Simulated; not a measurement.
A plane-wave DFT run (scalar-relativistic PAW potentials unless the input names others): input and command.

```yaml
crystal:
  lattice:
    - [6.4340885832, -1.9102044668, 0.0101819151]
    - [6.4340885832, 1.9102044668, 0.0101819151]
    - [-0.0519054311, 0.0, 3.9579914089]
  atoms:
    - { symbol: Nb, position: [0.8524970921, 0.8542588689, 0.9376219976] }
    - { symbol: Nb, position: [0.1457411311, 0.1475029079, 0.0623780024] }
    - { symbol: O, position: [0.8691577484, 0.8331270052, 0.4867474222] }
    - { symbol: O, position: [0.1668729948, 0.1308422516, 0.5132525778] }
    - { symbol: O, position: [-0.0327190105, 0.0327190105, 0.0] }
    - { symbol: O, position: [0.6883046209, 0.6813856967, 0.0037574677] }
    - { symbol: O, position: [0.3186143033, 0.3116953791, 0.9962425323] }
basis:
  ecutwfc: 420
kpoints:
  mp_grid: { grid: [8, 8, 8] }
hamiltonian:
  xc: pbesol
  hubbard: { sites: [{ species: Nb, l: d, u_eff: 40.0 }] }
scf:
  occupations: { method: gaussian, width: 0.05 }
  max_iter: 100
output:
  forces: true
  eigenvalues: true
  stress: true
```

```bash
dft run input.yaml --threads 2 --pin off --max-ram 5120MiB --backend cpu --events-out ev --progress --plain --runs-dir out
```

Abridged log:
```
Nb: projections on atomic orbitals take those of the free atom [Ar 3d10] 4s2 4p6 4d4 5s1, of charge +0.00 (hamiltonian.pseudopotentials.projection_atoms); the dataset's partial waves leave at most 4.9e-6 of an orbital's norm unspanned inside its sphere
O: projections on atomic orbitals take those of the free atom [He] 2s2 2p4, of charge +0.00 (hamiltonian.pseudopotentials.projection_atoms); the dataset's partial waves leave at most 1.9e-8 of an orbital's norm unspanned inside its sphere
Pseudopotentials: kind: paw
Pseudopotential: Nb, paw, valence charge 13, recommended cutoff 420 eV (normal)
Pseudopotential: O, paw, valence charge 6, recommended cutoff 420 eV (normal)
Functional definition: PBEsol
Crystal: 7 atoms, lattice volume = 97.293 Å³
Basis set: ecut = 420 eV, 1913 PW (Γ), exchange–correlation on 90×90×54 points (8 copies of the dense FFT grid, shifted against one another)
Bands: 35, of which v1, the nominal top of the filled ones, is band 28 counted from 1 (27 counted from 0)
Symmetry: 2 space group operations
Space group: C2 (ITA 5), of the structure as read, at distance tolerance 4.6e-5 Å
k-points: 150 of 512 (time reversal used)
Initial density: superposition of atomic densities (chi_scale 0.1, normalization cell, long waves of neutral atoms under a Hubbard term (reshape's long-wave potential 0.03 eV rms, cloud 2.30 Å wide))
Initial wavefunctions: pseudopotential atomic-orbital guess
Functional: x = pbesol(κ = 0.804, μ = 0.12345679), c = pbesol(β = 0.046)
SCF iter   1: F=—  HF=-11722.416579 eV  |F-HF|=—  |Δ(HF+E_count)|=         —  Δρ=1.54e-1  dr2=2.60e1  ethr=3.10e-3  ⟨swp⟩=6.3  Hψ=21621  notcnv=0
SCF iter   2: F=—  HF=-11731.298126 eV  |F-HF|=—  |Δ(HF+E_count)|=    8.88e0  Δρ=7.44e-2  dr2=6.41e0  ethr=3.10e-3  ⟨swp⟩=4.1  Hψ=14606  notcnv=0  defer=305
SCF iter   3: F=—  HF=-11738.709139 eV  |F-HF|=—  |Δ(HF+E_count)|=    7.41e0  Δρ=2.91e-2  dr2=9.35e-1  ethr=3.10e-3  ⟨swp⟩=6.1  Hψ=19203  notcnv=0  defer=319
SCF iter   4: F=—  HF=-11738.736744 eV  |F-HF|=—  |Δ(HF+E_count)|=   2.76e-2  Δρ=1.27e-2  dr2=1.42e-1  ethr=1.67e-3  ⟨swp⟩=4.3  Hψ=13223  notcnv=0  defer=320
SCF iter   5: F=—  HF=-11738.777024 eV  |F-HF|=—  |Δ(HF+E_count)|=   4.03e-2  Δρ=4.04e-3  dr2=1.15e-2  ethr=2.54e-4  ⟨swp⟩=4.8  Hψ=12460  notcnv=0  defer=322
SCF iter   6: F=—  HF=-11738.789748 eV  |F-HF|=—  |Δ(HF+E_count)|=   1.27e-2  Δρ=2.73e-3  dr2=4.46e-3  ethr=2.05e-5  ⟨swp⟩=4.0  Hψ=13200  notcnv=0  defer=320
SCF iter   7: F=—  HF=-11738.805163 eV  |F-HF|=—  |Δ(HF+E_count)|=   1.54e-2  Δρ=2.54e-3  dr2=5.74e-3  ethr=7.96e-6  ⟨swp⟩=4.5  Hψ=14527  notcnv=0  defer=317
SCF iter   8: F=—  HF=-11738.817419 eV  |F-HF|=—  |Δ(HF+E_count)|=   1.23e-2  Δρ=2.23e-3  dr2=3.87e-3  ethr=7.96e-6  ⟨swp⟩=5.3  Hψ=16962  notcnv=0  defer=303
SCF iter   9: F=—  HF=-11738.820635 eV  |F-HF|=—  |Δ(HF+E_count)|=   3.22e-3  Δρ=1.03e-3  dr2=9.60e-4  ethr=6.91e-6  ⟨swp⟩=4.7  Hψ=15469  notcnv=0  defer=290
SCF iter  10: F=—  HF=-11738.821224 eV  |F-HF|=—  |Δ(HF+E_count)|=   5.89e-4  Δρ=3.43e-4  dr2=8.32e-5  ethr=1.71e-6  ⟨swp⟩=3.9  Hψ=14254  notcnv=0  defer=280
SCF iter  11: F=—  HF=-11738.821262 eV  |F-HF|=—  |Δ(HF+E_count)|=   3.71e-5  Δρ=8.92e-5  dr2=7.53e-6  ethr=1.49e-7  ⟨swp⟩=4.1  Hψ=13919  notcnv=0  defer=276
SCF iter  12: F=—  HF=-11738.821280 eV  |F-HF|=—  |Δ(HF+E_count)|=   1.84e-5  Δρ=2.69e-5  dr2=7.98e-7  ethr=1.34e-8  ⟨swp⟩=4.5  Hψ=14538  notcnv=0  defer=275
SCF iter  13: F=—  HF=-11738.821283 eV  |F-HF|=—  |Δ(HF+E_count)|=   2.84e-6  Δρ=1.31e-5  dr2=1.35e-7  ethr=1.43e-9  ⟨swp⟩=4.1  Hψ=12946  notcnv=0  defer=275
SCF iter  14: F=-11738.821283 eV  HF=-11738.821283 eV  |F-HF|=1.69e-8  |Δ(HF+E_count)|=   1.10e-7  Δρ=5.49e-6  dr2=2.35e-8  ethr=1.79e-10  ⟨swp⟩=20.1  Hψ=43081  notcnv=0
SCF 1 converged in 14 iterations: F = -11738.821283 eV  dr2 = 2.35e-8
SCF converged after 14 iterations
Free energy (F): -11738.821283 eV
Harris-Foulkes:  -11738.821283 eV  (|F-HF|=1.69e-8)
Internal energy: -11738.821283 eV  (E = F + TS)
E sigma→0 (E₀):  -11738.821283 eV
Fermi energy:    10.927950 eV
--- Forces (eV/Å), atoms counted from 1 ---
  atom   1  Nb    -0.03892942    -0.58855541     5.54620373
  atom   2  Nb     0.03892942    -0.58855541    -5.54620373
  atom   3  O     -0.17034824    -0.13547000    -6.15884595
  atom   4  O      0.17034824    -0.13547000     6.15884595
  atom   5  O      0.00000000     0.45485583     0.00000000
  atom   6  O      0.95583942     0.49663521    -0.20512744
  atom   7  O     -0.95583942     0.49663521     0.20512744
--- Stress (GPa, compression-positive) ---
       44.675045       0.000000      -0.543026
        0.000000      51.059016       0.000000
       -0.543025       0.000000      38.833462
  P = ⅓ Tr σ = 44.8558 GPa (448.558 kbar)
Occupation matrices written to <dir>
```

Problem. What is wrong with this input?

Solution. The fault is an enormous or negative U (hamiltonian.hubbard: not typed → {"sites": [{"species": "Nb", "l": "d", "u_eff": 40.0}]}, the first being the value of the sound run). Setting it back cures it. The run converged all the same, with an energy at zero smearing 8.9 eV/atom above the reference's (the Hamiltonian itself differs), pressure 44.86 GPa, largest force 6.163 eV/Å, gap on the mesh 3.84 eV, so convergence alone doesn't show that an input is right. A reference run from the same start on usual settings converged with pressure -0.40 GPa, largest force 0.168 eV/Å, gap on the mesh 2.23 eV.

Time: 50 s on 2 threads of Intel(R) Xeon(R) Processor @ 2.70GHz, on a shared host, peak memory 0.91 GiB.